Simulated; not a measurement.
## Ti$_{2}$O: course of a relaxation

Computed with DFT PBE, scalar-relativistic, plane waves, PAW. Run with 420 eV cutoff, 18×18×10 k-mesh, Gaussian smearing of 0.10 eV, no spin polarisation.

What was changed: uniaxial strain along c, with a, b and atoms relaxed: +2.0 %.

Input:

```yaml
crystal:
  lattice:
    - [2.9641063054, 0.0, 0.0]
    - [-1.4820531527, 2.56699136, 0.0]
    - [0.0, 0.0, 4.9011221831]
  atoms:
    - { symbol: Ti, position: [0.6666666677, 0.3333333323, 0.2671613609] }
    - { symbol: Ti, position: [0.3333333323, 0.6666666677, 0.7328386391] }
    - { symbol: O, position: [0.0, 0.0, 0.0] }
basis:
  ecutwfc: 420
kpoints:
  mp_grid: { grid: [18, 18, 10] }
hamiltonian:
  xc: pbe
scf:
  occupations: { method: gaussian, width: 0.1 }
output:
  forces: true
  stress: true
  eigenvalues: true
relax:
  adjacent_minimum: "off"
  f_tol: 0.008
  max_steps: 40
  cell: { stress_tol: 0.05, fix: [c, angles] }
```

F is the free energy. Steps run on the plane waves of an earlier cell, but the last one, and at times one on the way, on a freshly chosen basis, so a repeated geometry can differ a little in energy. The held parts of the cell keep their stress, so P needn't end at zero.

Steps:

```
step F − F(1) (eV) largest force component (eV/Å) V (Å³/atom) P (GPa)
   1         0.0000                           0.057       12.431    -1.85
   2        -0.0003                           0.005       12.407    -1.58
   3        -0.0002                           0.009       12.432    -1.95
   4        -0.0003                           0.000       12.423    -1.81
   5        -0.0002                           0.000       12.423    -1.81
```

Relaxed structure:

```yaml
crystal:
  lattice:
    - [2.96323, 0.00000, 0.00000]
    - [-1.48161, 2.56623, 0.00000]
    - [0.00000, 0.00000, 4.90112]
  atoms:
    - { symbol: Ti, position: [0.66667, 0.33333, 0.26799] }
    - { symbol: Ti, position: [0.33333, 0.66667, 0.73201] }
    - { symbol: O, position: [0.00000, 0.00000, 0.00000] }
```

It takes space group P-3m1 (No. 164, trigonal). Conventional cell: a = 2.963 Å, b = 2.963 Å, c = 4.901 Å, α = 90.00°, β = 90.00°, γ = 120.00°. Ti (site symmetry 3m) has 3 O at 2.16 Å as nearest neighbours. Around O (site symmetry -3m) lie 6 Ti at 2.16 Å.

The run converged. The run took about 2.9 core-minutes.